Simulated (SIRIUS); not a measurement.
# MgBr2 under changes of volume

One of the cells (26.757 Å³/atom); the others are scaled copies at fixed shape and fractional positions:

```
CELL_PARAMETERS angstrom
3.83523 0.00000 0.00000
-1.91762 3.32141 0.00000
0.00000 0.00000 6.30146
ATOMIC_POSITIONS crystal
Br 0.66667 0.33333 0.75000
Br 0.33333 0.66667 0.25000
Mg 0.00000 0.00000 0.00000
```

- Program: SIRIUS 7.12.0
- Functional: PBEsol
- Potentials or basis: all-electron FP-LAPW
- Cutoff: 167 eV
- Basis: apw+lo standard
- k mesh: 8 × 8 × 5
- Occupations: fermi-dirac, width 0.05 eV
- Spin: no spin polarisation

```tsv
volume (Å³/atom)	energy over the lowest point (meV/atom)	gap on the mesh (eV)
24.658	4.62	4.39
25.183	0.82	4.30
25.707	0.00	4.21
26.757	?	?
27.281	12.61	3.97
27.806	20.99	3.89
```

What does the run at 26.757 Å³/atom give?

Energy over the lowest point 6.16 meV/atom; gap on the mesh 4.04 eV.

Worked out: A Birch-Murnaghan fit of order 3 (a polynomial in V^(-2/3)) to the other rows has its minimum at 25.59 Å³/atom with B0 = V·E''(V) = 41 GPa and B' = 4.4 at fixed shape and positions, which overstates the stiffness. It gives 6.17 meV/atom at 26.757 Å³/atom, against the run's 6.16. A straight line through the other rows of the gap, of slope -4.14 eV per unit of ln V (its deformation potential), gives 4.05 eV, against the run's 4.04.

Energies are extrapolated to zero smearing.

Caveats: an odd mesh through Γ misses points on the zone boundary, where band edges often lie; this functional lacks dispersion, which binds the layers, so the pressure and a relaxed spacing across them are unreliable. Spin-orbit coupling on Br is left out.

Time and hardware: 6 timed runs behind this (PBEsol equation of state; inputs of 3 atoms) needed 1.8 to 2.1 min of wall time each (median 2 min), on one thread of Arm Neoverse V1. The hosts were shared, so the times are rough.
